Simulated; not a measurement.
Calculated 139La NMR of the central transition for NaLaSiO₄

Cell: a Materials Project structure (computed, not necessarily an observed phase), taken as it stands.

Space group Pnma (No. 62); a = 7.1463, b = 5.5042, c = 9.6105 Å.

```
site  Wyckoff  site symmetry       x       y       z
  Na       4c            .m.  0.1687  0.2500  0.4201
  La       4c            .m.  0.4911  0.2500  0.6934
  Si       4c            .m.  0.2342  0.2500  0.0810
 O13       8d              1  0.3050  0.4963  0.1609
 O21       4c            .m.  0.0028  0.2500  0.0763
 O25       4c            .m.  0.8106  0.2500  0.5815
```

One atom of each set is listed.

Level of theory: DFT, PBE, plane waves and PAW, scalar-relativistic, 420 eV cutoff, Γ-centred 3×4×2 k-points, Fermi–Dirac smearing 0.02 eV.

139La has I = 7/2 and Q = 206.0 mb (Pyykkö 2018); at 16.4 T its Larmor frequency is ν₀ = 99.4 MHz (from the bare nuclear moment; shielding lowers the observed one by a per cent or two). Only the quadrupole interaction is simulated: positions count from each site's isotropic chemical shift, and shift anisotropy, dipolar and J coupling are left out.

Question: Simulate the second-order pattern (static powder, Gaussian broadening 80 kHz) of site La (9 O at 2.46–2.97 Å).

Answer: The calculation gives C_Q = 78.0 MHz and η = 0.71, so ν_Q = 5.57 MHz and the centre of gravity lies at -1836 ppm (-183 kHz).

| offset (kHz) | height |
| --- | --- |
| -974.3 | 0 |
| -925.7 | 6 |
| -877.2 | 23 |
| -828.6 | 35 |
| -780.0 | 38 |
| -731.5 | 39 |
| -682.9 | 40 |
| -634.3 | 42 |
| -585.8 | 44 |
| -537.2 | 46 |
| -488.6 | 49 |
| -440.1 | 52 |
| -391.5 | 55 |
| -343.0 | 59 |
| -294.4 | 65 |
| -245.8 | 73 |
| -197.3 | 87 |
| -148.7 | 100 |
| -100.1 | 94 |
| -51.6 | 86 |
| -3.0 | 85 |
| 45.6 | 87 |
| 94.1 | 94 |
| 142.7 | 90 |
| 191.3 | 60 |
| 239.8 | 43 |
| 288.4 | 38 |
| 337.0 | 35 |
| 385.5 | 31 |
| 434.1 | 21 |
| 482.6 | 5 |
| 531.2 | 0 |

Without spin–orbit coupling (the program notes it for La) the gradients can shift by some per cent, and by up to a factor of two, as the program warns.

The run behind this (28 atoms in its input) took 71 s of wall time on one thread of Arm Neoverse V1. Launch command: `dft run input.yaml --threads 1 --pin off --max-ram 2560MiB --backend cpu --events-out ev --progress --plain --runs-dir out`. The host was shared, and the program was a development build.
